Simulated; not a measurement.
**Property card for TaRu**

Method: DFT PBEsol, scalar-relativistic, plane waves, PAW.

Settings: cutoff 420 eV, Γ-centred mesh 14×14×14 on the computed 2-atom cell, Gaussian smearing of 0.10 eV; no spin polarisation.

The structure is relaxed at this level of theory with its symmetry kept. Whether it is the stable form of this composition wasn't checked.

```cif
data_structure
_symmetry_space_group_name_H-M 'Pm-3m'
_symmetry_Int_Tables_number 221
_cell_length_a 3.1398
_cell_length_b 3.1398
_cell_length_c 3.1398
_cell_angle_alpha 90.000
_cell_angle_beta 90.000
_cell_angle_gamma 90.000
_cell_volume 30.95
loop_
_atom_site_label
_atom_site_type_symbol
_atom_site_symmetry_multiplicity
_atom_site_Wyckoff_symbol
_atom_site_fract_x
_atom_site_fract_y
_atom_site_fract_z
_atom_site_occupancy
Ta1 Ta 1 b 0.50000 0.50000 0.50000 1
Ru1 Ru 1 a 0.00000 0.00000 0.00000 1
```

```
Space group                                                       : Pm-3m (No. 221)
Volume per atom                                                   : 15.48 Å³
Formation energy from the elements' standard states (uncorrected) : -0.255 eV/atom
Kohn–Sham band gap                                                : none (metal)
Density of states at the Fermi level                              : 3.27 states/eV per cell
Löwdin character within 0.5 eV of the Fermi level                 : Ta 5d 49 %, Ru 4d 45 %
Bulk modulus                                                      : 271 GPa
Its pressure derivative                                           : 4.2
Bader charges (e)                                                 : Ta (1 in the cell) 1.07, Ru (1 in the cell) -1.07
```

Spin-orbit coupling is left out, which matters for the bands of heavy elements.

Time and hardware: 11 of the runs behind this took 1.8 to 19 s of wall time each (median 2.4 s), on 1 to 4 threads of Intel Xeon 6975P-C (Granite Rapids), where recorded. Of these: PBEsol single point (8 runs), 1.8 to 19 s each on one thread; PBEsol cell relaxation, 7.7 s on one thread. The times give a sense of scale, and aren't a controlled comparison. Some hosts were shared with other jobs. The program was a development build.
